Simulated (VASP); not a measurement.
A run of VASP 6.6.1:

INCAR

```
PREC = Accurate ; ENCUT = 600
EDIFF = 1E-6 ; ISMEAR = -1
SIGMA = 0.02 ; LREAL = F
LASPH = T ; NELM = 100
ALGO = Normal ; ISIF = 3
LWAVE = F ; LCHARG = F
GGA = PE ; IVDW = 12
IBRION = 2 ; NSW = 80
EDIFFG = -0.005
```

File KPOINTS:

```
Automatic mesh
0
Gamma
  8 8 8
```

File POSCAR:

```
MoSe2
1.0
    1.6600684646      0.9584409749      6.8597863850
   -1.6600684646      0.9584409749      6.8597863850
    0.0000000000     -1.9168819498      6.8597863850
Mo Se
1 2
Direct
    0.6667599600      0.6667599600      0.6667599600
    0.4138445900      0.4138445900      0.4138445900
    0.2530624500      0.2530624500      0.2530624500
```

Potentials or basis: VASP PAW PBE potentials, release 64 (Mo_sv, Se).

Command:

```bash
$ cat potpaw_PBE.64/Mo_sv/POTCAR potpaw_PBE.64/Se/POTCAR > POTCAR
$ mpirun -np 1 vasp_std > vasp.out
```

Hardware: 1 thread of Intel(R) Xeon(R) Platinum 8488C (Sapphire Rapids) (shared host).

Estimate the wall time of this run.

Wall time 34 min on 1 thread of Intel(R) Xeon(R) Platinum 8488C (Sapphire Rapids), with other jobs on the host, peak memory 0.55 GiB. Counts: scf iterations 138, k points 65, ion steps 23.
